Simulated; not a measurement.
**Charge transition levels of the Te on the S site in BeS, term by term**

Method: DFT PBE, scalar-relativistic, plane waves, PAW. (420 eV cutoff, 2×2×2 k-mesh, shifted by half a step, Gaussian smearing of 0.01 eV, collinear spin in charge +1, -1 alone)

Host crystal, relaxed:

```
CELL_PARAMETERS angstrom
0.00000 2.43806 2.43806
2.43806 0.00000 2.43806
2.43806 2.43806 0.00000
ATOMIC_POSITIONS crystal
Be 0.00000 0.00000 0.00000
S 0.75000 0.75000 0.75000
```

The Te on the S site was set at (0.750, 0.750, 0.750) of the host cell, in a supercell of 32 sites (464 Å³), relaxed at fixed cell in each charge q. The host's Kohn–Sham gap is 3.15 eV and its static dielectric constant 7.3 (mean). For each charge: the supercell's free energy over the neutral one with q electrons exchanged at the valence band top, F(q) − F(0) + qE_v; the image-charge term; and the term that aligns the potential far from the defect with the host's.

Spin-orbit coupling is left out, which matters for the bands and energies of heavy elements.

| q | F(q) − F(0) + qE_v (eV) | image charge (eV) | alignment (eV) |
| --- | --- | --- | --- |
| +1 | -0.518 | 0.369 | 0.326 |
| 0 | 0.000 | 0.000 | 0.000 |
| -1 | 3.919 | 0.369 | -0.533 |

Question: Add the terms and find the levels between neighbouring charges, ε(q/q′) = [A(q′) − A(q)]/(q − q′), with and without the two corrections.

Answer: A(q): 0.178 eV for +1, 0.000 eV for 0, 3.755 eV for -1.
| level | corrected (eV over E_v) | uncorrected (eV) |
| --- | --- | --- |
| (+1/0) | -0.18 | 0.52 |
| (0/-1) | 3.75 | 3.92 |

As a check, a point charge in a simple cubic cell of this volume has q²αe²/(2εL) = 0.362 q² eV (e² = 14.40 eV Å, α = 2.837, L = 7.74 Å); the shape of the real cell can change it somewhat. The term grows as q², so it pushes donor levels down and acceptor levels up. The program doubts the alignment for q = +1, -1, so levels beside it are uncertain by about that term.

Question: Which of these charges is lowest with the Fermi level at the valence band top, at mid-gap and at the conduction band bottom?

Answer: The line A(q) + qE_F that lies lowest gives the charge: 0 at E_F = 0.00 eV, 0 at E_F = 1.57 eV, 0 at E_F = 3.15 eV. (+1/0) and (0/-1) fall outside this Kohn–Sham gap, so the change of charge isn't reached within it; the real gap is usually wider and may hold a localised level, while a level that comes from a carrier in the host's bands only marks the band edge and moves with it. In charge +1, -1 the cell has partly filled levels, from a carrier spread over the host's bands, a defect level that the small cell broadens into a band, or a degenerate defect level that the symmetric start can't split, so the levels beside it are doubtful. In charge +1 the extra carrier may sit in the host's bands, sampled away from their edge; a term of -0.18 eV would put the level beside it at that edge (it also undoes corrections that don't apply to a spread carrier) and isn't included above. In charge -1 the extra carrier may sit in the host's bands, sampled away from their edge; a term of -0.61 eV would put the level beside it at that edge (it also undoes corrections that don't apply to a spread carrier) and isn't included above. Without the alignment that the program doubts, the level (+1/0) would lie at 0.15 eV, inside the gap, so these runs don't decide whether the defect changes charge there. Charges beyond those computed could lie lower near the band edges.

Question: The neutral defect forms at 2.29 eV with atoms taken from and returned to the elements. What are the formation energies at those three Fermi levels, and what share of sites would hold the defect at 1200 K with E_F at mid-gap, if the host still stood at that temperature?

Answer: E_f = E_f(0) + A(q) + qE_F = 2.29, 2.29, 2.29 eV. In the dilute limit the share is exp(−E_f/k_BT) = exp(−2.291/0.1034) = 2.4×10⁻¹⁰, leaving out degeneracy and vibrational entropy. Both elements stand at their elemental potentials, a limit that the host or competing compounds often put out of reach. The small cell and the narrow Kohn–Sham gap leave errors of tenths of an eV or more, which change the share by orders of magnitude.

Cost: 7 of the runs behind this (inputs of 2 to 32 atoms) needed 4 to 36 s of wall time each (median 20 s), on 1 to 10 threads of Arm Neoverse V1 or Intel Xeon Platinum 8259CL (Skylake/Cascade Lake), where recorded. For example: PBE single point, 4.5 s on 4 threads; PBE relaxation (3 runs), 20 to 36 s each on 4 threads. Launch command of the longest: `dft run input.yaml --threads 4 --pin off --max-ram 6144MiB --backend cpu --events-out ev --progress --plain --runs-dir out`. Each time covers all that its run computed. Some machines were shared, and the program was a development build.
